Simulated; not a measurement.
## EuF₂, relaxed from a CdCl2-type start to space group Fm-3m (read at 0.02 Å): what the numbers say

**What was measured.** A cell as deposited of cubic EuF2 (space group Fm-3m), temperature not stated, from the Crystallography Open Database (1963), has a = 5.796 Å and 16.23 Å³/atom.

Method: PBE+U (U_eff = 6 eV on Eu 4f), scalar-relativistic; collinear spin; PAW, 420 eV, Γ-centred 8×8×8 mesh, 0.05 eV Gaussian smearing. The datasets are the program's generated set soft_2.

The start was a prototype's sites filled with these elements; the Crystallography Open Database holds the compound in this structure.

The relaxed structure (symmetry read at 0.01 Å). The structure is cubic, space group Fm-3m (No. 225). Conventional cell: a = 5.907 Å, b = 5.907 Å, c = 5.907 Å, α = 90.00°, β = 90.00°, γ = 90.00°. Eu (site symmetry m-3m) has 8 F at 2.56 Å as nearest neighbours. Around F (site symmetry -43m) lie 4 Eu at 2.56 Å. (Neighbours are counted to 15 % beyond the shortest distance.)

Problem. Should it be a metal or an insulator?

Solution. Formal charges Eu²⁺, F⁻ leave Eu²⁺ with an open 4f⁷ shell. A part-filled shell gives a gap only if something splits it: here on each such atom exchange fills one spin channel and leaves the other empty, so the half-filled shell acts almost as a closed one, and the gap is 2.54 eV.

Problem. What kind of gap is it?

Solution. It is indirect: 2.54 eV, against 2.67 eV for the smallest direct gap. Within 0.6 eV of the edges the projected states are 98 % Eu 4f at the top of the valence band and 81 % Eu 6s at the bottom of the conduction band. 

Problem. What moment should the f shell carry?

Solution. Hund's first rule gives Eu²⁺ with 7 f electrons 7 unpaired spins, a spin moment of 7 μB; the run has 6.79 μB on Eu (atomic spheres) and 7.02 f electrons on orthogonalised orbitals. The moment is close to the ion's, so in this run the shell is localised and nearly fully polarised.

Problem. What fixes the bond lengths?

Solution. Shannon's ionic radii give a check on the bond lengths: Eu²⁺ with 8 neighbours 1.25 Å + F⁻ 1.31 Å = 2.56 Å against a computed mean of 2.56 Å. Sums and bonds agree within 3 %, so ion sizes set the bond lengths.

Problem. How ionic is it?

Solution. Bader charges against formal ones: Eu +1.67 (+2), F −0.84 (−1). The cations give up 84 % of the formal charge; Bader charges stay under formal ones because the anions' density reaches into the cations' basins, though a share this high marks a strongly ionic bond.

Problem. How stiff is it, in energy terms?

Solution. B0·V0 = 65.5 GPa × 17.17 Å³ = 7.02 eV/atom sets the scale: near the minimum ΔE ≈ ½ B0 V0 x², with x = V/V0 − 1, and a pressure of 0.7 GPa squeezes the volume by about 1 %. At the ends of the curve: x = −5.5 % predicts 10.6 meV/atom and the run gives 11.8; x = +10.0 % predicts 35.2 meV/atom and the run gives 29.3. The curve is steeper than the parabola on the compressed side and flatter on the expanded side: the bulk modulus rises with pressure.

Problem. Which Debye temperature follows from the elastic moduli?

Solution. K = 65 GPa and G = 30 GPa (Hill). With a density of 6.123 g/cm³ (mean mass 63.3 u, 17.17 Å³/atom), K = 65.5 and G = 29.58 GPa from the unrounded constants, v_l = √((K + 4G/3)/ρ) = 4140 m/s and v_t = √(G/ρ) = 2200 m/s. The mean [(1/v_l³ + 2/v_t³)/3]^(−1/3) is 2460 m/s, and θ_D = (ħ/k_B)(6π²/V)^(1/3) v_m ≈ 280 K, with V the volume an atom.

All results together:

* Volume: 17.17 Å³/atom
* Band gap: 2.54 eV
* Smallest direct gap: 2.67 eV (over both spins)
* Magnetic state: ferromagnetic
* Site spin moments: Eu 6.79 μB
* Spin moment of the cell: 7.00 μB
* Bader charges: Eu 1.67; F -0.84 e
* f electrons (orthogonalised atomic orbitals): Eu 7.02
* Bulk modulus (Birch–Murnaghan): 66 GPa
* Pressure derivative B0′: 4.7
* Shear modulus (Hill): 30 GPa
* Young's modulus: 77 GPa
* Poisson's ratio: 0.30
* Elastically stable: yes

**Comparison.** The computed cell (5.907 Å, 17.17 Å³/atom) differs from the database's by +5.8 % in volume, about +1.9 % in length. PBE tends to overestimate volumes, and a Hubbard U, which takes the open shell out of the bonding, usually adds to that.

Spin–orbit coupling, which matters for such heavy elements, is left out. The run wasn't fully tested for a lower electronic state. Site moments are of spin, integrated over atomic spheres. The moments were started parallel, and the real magnetic order may be another.

Run times: 9 of the runs behind this (inputs of 3 atoms) took 15 s to 2.9 min of wall time each (median 17 s), on 2 threads of Arm Neoverse V1. Among them: PBE+U fixed-volume relaxation (7 runs), 15 to 18 s each; PBE+U elastic-constant run, 2.9 min. Launch command: `dft run input.yaml --threads 2 --pin off --max-ram 2662MiB --backend cpu --events-out ev --progress --plain --runs-dir out`. Each time covers all that its run computed. The hosts were shared, so the times are rough. The program was a development build.
